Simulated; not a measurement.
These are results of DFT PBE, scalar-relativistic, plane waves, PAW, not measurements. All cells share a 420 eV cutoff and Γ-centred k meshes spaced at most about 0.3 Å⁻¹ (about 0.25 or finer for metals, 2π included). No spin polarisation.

Temperature and zero-point effects are left out.

Two relaxed structures of HgBr:

A. Space group F-43m (No. 216), cubic, a = 6.904 Å. Hg has 4 Br at 2.99 Å; around Br lie 4 Hg at 2.99 Å.

B. Space group I4/mmm (No. 139), tetragonal, a = 4.960 Å, c = 11.317 Å. Around Hg lie 1 Br at 2.56 Å and 1 Hg at 2.61 Å; Br is surrounded by 1 Hg at 2.56 Å.

**Question.** Which form is favoured at zero pressure, and by what margin per atom?

**Answer.** B is lower, by 0.33 eV/atom. A has the zinc blende type, space group F-43m (No. 216), 41.1 Å³/atom and no gap on its mesh; B has space group I4/mmm (No. 139), 34.8 Å³/atom and a gap of 2.43 eV. Counting Br atoms around Hg (those within 1.25 times the shortest such distance or 1.15 times the sum of covalent radii; the shortest distance is added where it is long for a bond), A has Hg 4 from 3.0 Å and B has Hg 1. Origin: A, invented; B, reached from a cell as deposited in COD, among other starts.

No dispersion correction is applied, so the spacing and binding between layers, chains or molecules are poorly described (I4/mmm), and this can change margins and order among such cells. These runs have no spin–orbit coupling, which can matter for Hg. Kohn–Sham gaps at this level usually fall short of measured ones. The missing spin–orbit coupling can work the other way here. In F-43m an odd number of electrons in the primitive cell allows no gap without spin; a larger cell or a magnetic state could open one. Cells relaxed within their symmetry can be saddle points.
